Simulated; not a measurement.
TlI: band structure with HSE06

TlI:

```xyz
2
Lattice="4.1980 0.0000 0.0000 0.0000 4.1980 0.0000 0.0000 0.0000 4.1980" Properties=species:S:1:pos:R:3 pbc="T T T"
Tl    0.0000    0.0000    0.0000
I     2.0990    2.0990    2.0990
```

* Program: an electronic-structure code
* Task: band structure
* Functional: HSE06
* Potentials or basis: built-in PAW
* Cutoff: 420 eV (not typed: the program's choice for these potentials)
* k mesh: 4 × 4 × 4
* Occupations: fermi-dirac, width 0.05 eV
* Spin: no spin polarisation
* Path: [["G", "X", "M", "G", "R", "X"], ["M", "R"]]
* Points for each segment of the path: 4

* Pressure: 1.1 GPa
* Band gap on the k mesh: 2.25 eV, indirect (least direct gap 2.59 eV)
* Band gap along the path: 2.25 eV, indirect (least direct gap 2.59 eV)

Levels at the corners of the path, in eV from the valence-band top:
```csv
point,band 13,band 14,band 15,band 16,band 17,band 18
Γ,-1.16,-1.16,-1.16,6.54,6.54,7.50
X,-0.51,-0.51,0.00,2.59,5.56,5.56
M,-3.12,-3.12,-0.34,5.63,5.63,7.04
Γ,-1.16,-1.16,-1.16,6.54,6.54,7.50
R,-2.04,-2.04,-2.04,2.25,2.25,2.25
X,-0.51,-0.51,0.00,2.59,5.56,5.56
M,-3.12,-3.12,-0.34,5.63,5.63,7.04
R,-2.04,-2.04,-2.04,2.25,2.25,2.25
```

It took 20 s on 1 × NVIDIA H100 80GB HBM3 with 2 threads of AMD EPYC 7R13 Processor (Zen 3), on a shared host, peak memory 2 GiB.

Caveat: spin-orbit coupling is left out, which as a rule narrows the gap of such compounds by several tenths of an eV; the PAW data sets come from PBE, with cores solved anew for the run's functional, which leaves a small shift of forces and pressure; the thresholds are loose for stress.
